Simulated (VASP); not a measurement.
# BN: convergence, relaxation with set parts of the cell free

BN, sheet, 2 atoms in the cell. PBE, constrained relaxation; PAW potentials N, B (PBE set). VASP 6.6.1.

Wanted: in-plane lengths a, b within 0.2 %.

The series start from Vacuum (Å): 12; Cutoff ENCUT (eV): 550; k mesh: 8 × 8 × 1; EDIFFG: -0.01. Each series keeps the choices made before it, and each single choice may use up half of a tolerance. Times cover all steps of a run.

## Vacuum (Å)

| Vacuum (Å) | In-plane lengths a, b, largest deviation against the largest value |
|---|---|
| 8 | 0.0016 % |
| 12 | 0 % |
| 16 | 0.0004 % |
| 20 (reference) | 0 % |

Chosen: 8, the loosest value from which every tighter one stays within half of the tolerance.

## Cutoff ENCUT (eV)

| Cutoff ENCUT (eV) | In-plane lengths a, b, largest deviation against the largest value | Time (s) |
|---|---|---|
| 350 | 0.9 % | 32 |
| 400 | 0.35 % | 35 |
| 450 | 0.072 % | 42 |
| 500 | 0.01 % | 41 |
| 550 | 0.0004 % | 85 |
| 600 | 0.01 % | 52 |
| 700 (reference) | 0 % | 64 |

Chosen: 450.

## k mesh

| k mesh | In-plane lengths a, b, largest deviation against the largest value | Time (s) |
|---|---|---|
| 4 × 4 × 1 | 0.02 % | 23 |
| 6 × 6 × 1 | 0.0052 % | 33 |
| 8 × 8 × 1 | 0.0004 % | 42 |
| 10 × 10 × 1 | 0.0008 % | 64 |
| 14 × 14 × 1 (reference) | 0 % | 99 |

Chosen: 4 × 4 × 1.

## EDIFFG

| EDIFFG | In-plane lengths a, b, largest deviation against the largest value | Time (s) |
|---|---|---|
| -0.05 | 0.069 % | 19 |
| -0.02 | 0 % | 24 |
| -0.01 | 0 % | 23 |
| -0.005 (reference) | 0 % | 25 |

Chosen: -0.05.

## All choices together

| Input | In-plane lengths a, b, largest deviation against the largest value | Time (s) |
|---|---|---|
| cell relaxed without constraints, so the vacuum is free to shrink (naive) | 0.0044 % | 148 |
| chosen settings | 0.16 % | 19 |
| reference settings throughout | 0 % | 635 |

The tolerance is met.

Values of the reference run: In-plane lengths a, b: 2.512, 2.512 Å.

## The input

INCAR.step1:
```
PREC = Accurate
ENCUT = 450
EDIFF = 1E-7
ISMEAR = 0
SIGMA = 0.05
LREAL = F
LASPH = T
NELM = 100
ALGO = Normal
LWAVE = F
LCHARG = F
IBRION = 2
NSW = 50
ISIF = 3
EDIFFG = -0.05
POTIM = 0.5
LATTICE_CONSTRAINTS = .TRUE. .TRUE. .FALSE.
ISYM = 0
KPAR = 2
```

INCAR.step3:
```
PREC = Accurate
ENCUT = 450
EDIFF = 1E-7
ISMEAR = 0
SIGMA = 0.05
LREAL = F
LASPH = T
NELM = 100
ALGO = Normal
LWAVE = F
LCHARG = F
NSW = 0
ISIF = 2
ISYM = 0
KPAR = 2
```

KPOINTS:
```
Automatic mesh
0
Gamma
  4 4 1
  0 0 0
```

POSCAR.step1:
```
BN
1.0
    1.2742810000     -2.2107890000      0.0000000000
    2.5517400000      0.0000000000      0.0000000000
    0.0000000000      0.0000000000      8.0026880000
N B
1 1
Direct
    1.0004460000      0.0073870000      0.4998320600
    0.6661570000      0.6592150000      0.5001679400
```

POSCAR.step3:
```
BN
1.0
    1.2516646491     -2.1735851107      0.0000000000
    2.5093528179      0.0016742130      0.0000000000
    0.0000000000      0.0000000000      8.0026880000
N B
1 1
Direct
    0.9998467524      0.0002030805      0.4999504037
    0.6667562476      0.6663989195      0.5000495963
```

Commands (each step's output is kept before the next begins):
```
cat potpaw_PBE.64/N/POTCAR potpaw_PBE.64/B/POTCAR > POTCAR
cp INCAR.step1 INCAR
cp POSCAR.step1 POSCAR
mpirun -np 4 vasp_std > vasp.out
cp CONTCAR POSCAR
mpirun -np 4 vasp_std > vasp.out
# POSCAR: the CONTCAR of the step before
cp INCAR.step3 INCAR
cp POSCAR.step3 POSCAR
mpirun -np 4 vasp_std > vasp.out
```

The naive input happens to agree within the tolerance here, in 148 s.

The chosen input took VASP 6.6.1 19 s on 4 cores (Intel Xeon Platinum 8259CL @ 2.50GHz (Skylake/Cascade Lake)), a shared host.
